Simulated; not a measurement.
HgPd: frozen-core PAW against all-electron methods

```
Hg Pd
1.0
     2.98900    0.00000    0.00000
     0.00000    2.98900    0.00000
     0.00000    0.00000    3.64210
Hg Pd
1 1
Direct
  0.00000 0.00000 0.00000
  0.50000 0.50000 0.50000
```

Atom numbers follow the list: Hg1, Pd2.

The geometry is COD entry 1537801, unchecked; take it as a test cell. The listed cell was then made from it by scaling, straining or moving an atom.

Spin polarisation is left out, and whether a magnetic state lies lower isn't shown here.

Spin–orbit coupling is left out, though it moves levels of the heavy atoms by tenths of an eV or more.

All numbers are computed: DFT, r2SCAN, PAW with the program's default frozen-core files, scalar-relativistic; DFT, r2SCAN, all-electron LAPW, scalar-relativistic.

For PAW: a Γ-centred 11×11×9 k mesh, Fermi–Dirac smearing of 0.05 eV, cutoff 500 eV, no spin polarisation; the PAW files were made with PBE, and the program remakes their frozen cores for this functional. LAPW targets a basis error of 0.5 meV/atom. The runs share mesh, smearing and spin set-up. Plane-wave (PAW) pressures include the program's estimate of the Pulay term.

Stress and pressure are positive in compression.

The cell's volume is scaled by 0.96.

| quantity | PAW | LAPW |
| --- | --- | --- |
| pressure (GPa) | 11.51 | 11.56 |
| stress xx (GPa) | 11.25 | 11.30 |
| stress zz (GPa) | 12.02 | 12.08 |

PAW's pressure differs from the LAPW value by -0.05 GPa.

Cost: of two timed runs behind this (inputs of 2 atoms), the shorter took 5.1 s of wall time and the longer 19 s, on one thread of AMD EPYC 9R45 (Zen 5). Launch command: `dft run input.yaml --threads 1 --pin off --max-ram 2048MiB --backend cpu --events-out ev --progress --plain --runs-dir out`. The hosts were shared, and the program was a development build.
